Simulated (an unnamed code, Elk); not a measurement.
Volume dependence in BaO by APW+lo

```
CELL_PARAMETERS angstrom
0.00000 2.75000 2.75000
2.75000 0.00000 2.75000
2.75000 2.75000 0.00000
ATOMIC_POSITIONS crystal
Ba 0.00000 0.00000 0.00000
O 0.50000 0.50000 0.50000
```

Atoms are numbered in the order listed.

The cell is COD entry 5910030, as deposited and not checked against the literature; nothing was relaxed. It differs from other determinations.

No spin–orbit coupling, which matters for the heavy atoms here.

Computed with DFT, PBE, all-electron APW+lo, Dirac cores, scalar-relativistic bands (Elk 11.2.3 with local patches).

Numerical set-up: a Γ-centred 8×8×8 k mesh, Fermi–Dirac smearing of 0.0272 eV, R·Kmax = 8 on the mean sphere radius, lmax = 10, no spin polarisation; local orbitals for empty d or f shells were added to the species files; the unnamed code's LAPW agrees with Elk's plain run of this crystal within 0.15 eV in the gap (where the two part, Elk's levels and gaps are left out).

Sphere radii are held at Ba 2.80, O 1.80 bohr in all runs.

```csv
run,gap on the k mesh (eV),sphere charge Ba1 (e),sphere charge O2 (e)
V/V(cell) = 0.94,?,53.840,7.647
V/V(cell) = 0.96,?,53.820,7.635
V/V(cell) = 0.98,1.91,53.802,7.624
V/V(cell) = 0.99,1.95,53.793,7.619
V/V(cell) = 1,1.99,53.785,7.613
V/V(cell) = 1.01,2.03,53.777,7.608
V/V(cell) = 1.02,2.06,53.769,7.603
V/V(cell) = 1.04,?,53.754,7.594
V/V(cell) = 1.06,2.18,53.740,7.584
```

Problem. What belongs in the row "V/V(cell) = 0.94", column "gap on the k mesh (eV)"?

Solution. 1.75.

Problem. Fill in "gap on the k mesh (eV)" for the row "V/V(cell) = 0.96".

Solution. 1.83.

Problem. What belongs in the row "V/V(cell) = 1.04", column "gap on the k mesh (eV)"?

Solution. 2.12.

Wall time of the runs with 2 atoms in the input: unnamed code, 20 s. They ran on one thread of various Arm Neoverse and Intel Xeon processors. The hosts were shared, so the times are rough. The unnamed code was a development build.
